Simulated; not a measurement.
## MnAu (Pm-3m): spiral at q = 0

Method: DFT, PBE, all-electron LAPW, scalar-relativistic.

Command: `dft run input.yaml --threads 2 --pin off --max-ram 4096MiB --backend cpu --events-out ev --progress --plain --runs-dir out`

```yaml
crystal:
  lattice:
    - [3.20775807, 0.0, 0.0]
    - [0.0, 3.20775807, 0.0]
    - [0.0, 0.0, 3.20775807]
  atoms:
    - { symbol: Mn, position: [0.5, 0.5, 0.5], spin: 3.9, spin_axis: [1.0, 0.0, 0.0] }
    - { symbol: Au, position: [0.0, 0.0, 0.0] }
magnetization:
  noncollinear: true
  spin_spiral: { q: [0.0, 0.0, 0.0] }
kpoints:
  mp_grid: { grid: [8, 8, 8] }
scf:
  occupations: { method: fermi_dirac, width: 0.03 }
  lower_state_search: "off"
hamiltonian:
  xc: pbe
  pseudopotentials: { kind: all_electron, lapw: { basis_error: 0.001 } }
output:
  eigenvalues: false
```

Log:

```
settings of this run that can trade accuracy for cost: output.eigenvalues: false. Do not mix this run's numbers with those of runs without the same settings; the input reference describes each key
LAPW: plane waves up to 8.131 Å⁻¹, error target 1.0e-3 eV per atom; small_component_spin mean_spin; Mn in spheres of 1.345 Å, 15 of its electrons in bands, Dirac shells []; Au in spheres of 1.433 Å, 43 of its electrons in bands, Dirac shells [] (how accurate: hamiltonian.pseudopotentials.lapw.basis_error, Limitations)
Engine: dft
Pseudopotentials: kind: all_electron
Pseudopotential: Mn, LAPW, valence charge 15, lapw/all_electron/scalar/gaussian/Mn, Koelling and Harmon's equation, gaussian nucleus
Pseudopotential: Au, LAPW, valence charge 43, lapw/all_electron/scalar/gaussian/Au, Koelling and Harmon's equation, gaussian nucleus
Functional definition: PBE
  parameter kappa = 0.804
  parameter beta = 0.06672455060314922
  exchange = pbe_x(kappa = kappa, mu = beta*pi^2/3)
  correlation = pbe_c(beta = beta)
Crystal: 2 atoms, lattice volume = 33.007 Å³
Basis set: ecut = 251.90268031067492 eV, 305 PW (Γ), exchange–correlation at level 2
Bands: 70, of which v1, the nominal top of the filled ones, is band 58 counted from 1 (57 counted from 0)
Symmetry: 48 space group operations
k-points: 35 of 512
Spin spiral: q = (0, 0, 0) of the reciprocal vectors; moments are told in the frame that turns with it, a site's in that at the site
Non-local potential: Mn, projectors of the file, none
Non-local potential: Au, projectors of the file, none
Initial density: superposition of atomic densities (chi_scale 0.1, normalization cell, long waves kept (reshape's long-wave potential 0.00 eV rms))
Starting moments: Σ|m| = 3.9 μB on 1 of 2 sites
Initial wavefunctions: plane waves of lowest kinetic energy (no species holds an atomic orbital)
Functional: x = pbe(κ = 0.804, μ = 0.2195149727645171), c = pbe(β = 0.06672455060314922)
iter 1 solved again at ethr=5.45e-3 eV; its pass at ethr=1.00e-1 eV (dr2=3.16e0 eV) is discarded
SCF iter   1: F=—  HF=-548754.527186 eV  |F-HF|=—  |Δ(HF+E_count)|=         —  Δρ=7.22e-2  dr2=3.16e0  dr2_m=1.95e-2  ethr=5.45e-3  |M|=3.75e0 ∫|m|=3.79e0 μB  β_m=0.30  ⟨swp⟩=2.0  Hψ=15615  notcnv=0
preconditioner: auto → Kerker (q_TF=auto, 2.997 Å⁻¹)  [metal: Δε(μ)=0.044 eV  Ē_g=8.201 eV  σ=0.030 eV  W_gap=0.31  n_scr=18 (ndim 8)  ℏωp=27.4 eV  f_vac=0.000  D(μ)=2.84/eV (n_scr^D=32)]
spin=Noncollinear: Kerker preconditioning applied to the charge; magnetization (m_x, m_y, m_z) channels mix plain (no charge-response kernel on spin).
SCF iter   2: F=—  HF=-548753.631033 eV  |F-HF|=—  |Δ(HF+E_count)|=   8.96e-1  Δρ=3.07e-2  dr2=4.62e-1  dr2_m=6.22e-3  ethr=5.45e-3  |M|=3.88e0 ∫|m|=4.00e0 μB  β_m=1.00  ⟨swp⟩=2.2  Hψ=7196  notcnv=0
iter 3 solved again at ethr=3.17e-5 eV; its pass at ethr=7.97e-4 eV (dr2=1.84e-2 eV) is discarded
SCF iter   3: F=—  HF=-548753.002746 eV  |F-HF|=—  |Δ(HF+E_count)|=   6.28e-1  Δρ=8.16e-3  dr2=1.84e-2  dr2_m=3.85e-3  ethr=3.17e-5  |M|=3.98e0 ∫|m|=4.14e0 μB  β_m=1.00  ⟨swp⟩=2.0  Hψ=12434  notcnv=0
SCF iter   4: F=—  HF=-548753.019821 eV  |F-HF|=—  |Δ(HF+E_count)|=         —  Δρ=6.42e-3  dr2=1.42e-2  dr2_m=4.56e-4  ethr=3.17e-5  |M|=4.02e0 ∫|m|=4.19e0 μB  β_m=1.00  ⟨swp⟩=2.0  Hψ=7248  notcnv=0
the basis was enlarged: its passes take 4.6 MiB over the memory plan, 2 of 2 planned eigensolver slots
[...]
SCF iter   7: F=—  HF=-548753.021780 eV  |F-HF|=—  |Δ(HF+E_count)|=   1.19e-4  Δρ=2.13e-3  dr2=1.63e-3  dr2_m=4.32e-5  ethr=5.06e-6  |M|=4.04e0 ∫|m|=4.22e0 μB  β_m=0.32  ⟨swp⟩=2.0  Hψ=6820  notcnv=0
SCF iter   8: F=—  HF=-548753.022156 eV  |F-HF|=—  |Δ(HF+E_count)|=   3.77e-4  Δρ=1.46e-3  dr2=9.65e-4  dr2_m=1.30e-5  ethr=2.81e-6  |M|=4.05e0 ∫|m|=4.22e0 μB  β_m=0.50  ⟨swp⟩=2.0  Hψ=7021  notcnv=0
SCF iter   9: F=—  HF=-548753.022284 eV  |F-HF|=—  |Δ(HF+E_count)|=   1.28e-4  Δρ=4.90e-4  dr2=1.38e-4  dr2_m=2.58e-7  ethr=1.66e-6  |M|=4.05e0 ∫|m|=4.23e0 μB  β_m=0.53  ⟨swp⟩=2.0  Hψ=6922  notcnv=0
SCF iter  10: F=—  HF=-548753.022280 eV  |F-HF|=—  |Δ(HF+E_count)|=   3.91e-6  Δρ=2.33e-4  dr2=3.22e-5  dr2_m=1.88e-7  ethr=2.38e-7  |M|=4.06e0 ∫|m|=4.23e0 μB  β_m=0.66  ⟨swp⟩=2.0  Hψ=7151  notcnv=0
SCF iter  11: F=—  HF=-548753.022278 eV  |F-HF|=—  |Δ(HF+E_count)|=   1.76e-6  Δρ=4.23e-5  dr2=2.73e-7  dr2_m=1.64e-8  ethr=5.55e-8  |M|=4.06e0 ∫|m|=4.23e0 μB  β_m=0.83  ⟨swp⟩=2.0  Hψ=7151  notcnv=0
SCF iter  12: F=—  HF=-548753.022278 eV  |F-HF|=—  |Δ(HF+E_count)|=   4.13e-7  Δρ=2.07e-5  dr2=1.69e-7  dr2_m=1.41e-9  ethr=4.70e-10  |M|=4.06e0 ∫|m|=4.23e0 μB  β_m=0.91  ⟨swp⟩=3.0  Hψ=7356  notcnv=0
SCF iter  13: F=—  HF=-548753.022278 eV  |F-HF|=—  |Δ(HF+E_count)|=   8.77e-8  Δρ=1.28e-5  dr2=1.04e-7  dr2_m=9.63e-11  ethr=2.91e-10  |M|=4.06e0 ∫|m|=4.23e0 μB  β_m=0.91  ⟨swp⟩=3.0  Hψ=7248  notcnv=0
SCF iter  14: F=-548753.022278 eV  HF=-548753.022278 eV  |F-HF|=1.18e-8  |Δ(HF+E_count)|=   3.43e-8  Δρ=2.79e-6  dr2=3.56e-9  dr2_m=2.61e-11  ethr=1.80e-10  |M|=4.06e0 ∫|m|=4.23e0 μB  ⟨swp⟩=2.0  Hψ=7151  notcnv=0
SCF 1 converged in 14 iterations: F = -548753.022278 eV  dr2 = 3.56e-9
SCF converged after 14 iterations
Magnetization: |M| = 4.0559 μB,  M = (+4.0559, -0.0000, +0.0000) μB
Absolute magnetization: 4.2270 μB (∫|m|)
  site 0: m = (+3.9550, -0.0000, +0.0000) μB, |m| = 3.9550 μB  (R = 1.35 Å)
  site 1: m = (+0.0584, +0.0000, +0.0000) μB, |m| = 0.0584 μB  (R = 1.43 Å)
Free energy (F): -548753.022278 eV
Harris-Foulkes:  -548753.022278 eV  (|F-HF|=1.18e-8)
Internal energy: -548753.017768 eV  (E = F + TS)
E sigma→0 (E₀):  -548753.020023 eV
Entropy (-TS):   -0.004510 eV (-2.255 meV/atom)
Fermi energy:    19.928838 eV
--- Per-component energies (eV) ---
  E_band       = -4258.502738
  E_kinetic    = 621450.108261
  E_xc         = -11339.704193
  E_electrostatic = -1158863.421836  (all electrons and nuclei)
  E_smearing   = -0.004510  (= −TS)
  E_closure    = 0.000000  (closes the sum)
  E_atoms      = -548740.399600  (free atoms, spherical and without spin; not in F)
  Σ components = -548753.022278   (vs F -548753.022278, Δ=0.00e0)
  Basis errors (estimates in eV, not in F): energy 2.9e-4 per atom: plane waves 2.4e-4 (1.2e-4 summed), levels above the bands 1.8e-102, relativity 3.5e-8, radial functions 5.5e-5, core shells 1.7e-8; eigenvalues (radial functions only) 1.3e-6; not estimated: angular momenta, meshes, grids; target (lapw.basis_error) 1.0e-3; muffin-tin radii Mn 1.345 Å, Au 1.433 Å
settings of this run that can trade accuracy for cost: output.eigenvalues: false. Do not mix this run's numbers with those of runs without the same settings; the input reference describes each key
```

Site moments (μB): Mn1 3.95, Au2 0.06. Cell moment 4.06 μB in the turning frame.

The runs typed with the search for lower states off end where their start leads. Spin–orbit coupling is left out although heavy atoms are present. None of this fixes the real material's magnetic order: only patterns that fit the cell were computed, at zero temperature, with a functional that can overstate moments.

It took 93 s on 2 threads of Arm Neoverse V1, on a shared host, peak memory 0.71 GiB.
